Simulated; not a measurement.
**CdI₂ at several levels of theory**

One geometry, relaxed with PBE+D3(BJ), and single points on it; plane waves with PAW potentials, scalar-relativistic unless the row names spin-orbit coupling. No spin polarisation. Meshes are on the primitive cell of 6 atoms. Gaps are the least over mesh and band path; pressure is positive in compression. Smearing is Gaussian, 0.02 eV.

```
CELL_PARAMETERS angstrom
4.23887 0.00000 0.00000
-2.11944 3.67097 0.00000
0.00000 0.00000 13.65766
ATOMIC_POSITIONS crystal
Cd 0.33333 0.66667 0.99997
Cd 0.66667 0.33333 0.49997
I 0.33333 0.66667 0.37327
I 0.66667 0.33333 0.87327
I 0.00000 0.00000 0.62676
I 0.00000 0.00000 0.12676
```

```
     level cutoff (eV) k mesh gap (eV) pressure (GPa) rough cost with bands (core-min)
PBE+D3(BJ)          420   9×9×2      2.17             0.0                                 4
    r2SCAN          500   9×9×2      2.61             0.9                                 6
       LDA          420   9×9×2      1.98            -2.1                                 5
```

Spin-orbit coupling is left out except in a row that names it, which matters for the bands of heavy elements.

Hardware for the timed runs behind this: one thread of Intel Xeon Platinum 8259CL (Skylake/Cascade Lake). The hosts were shared with other jobs. The program was a development build.
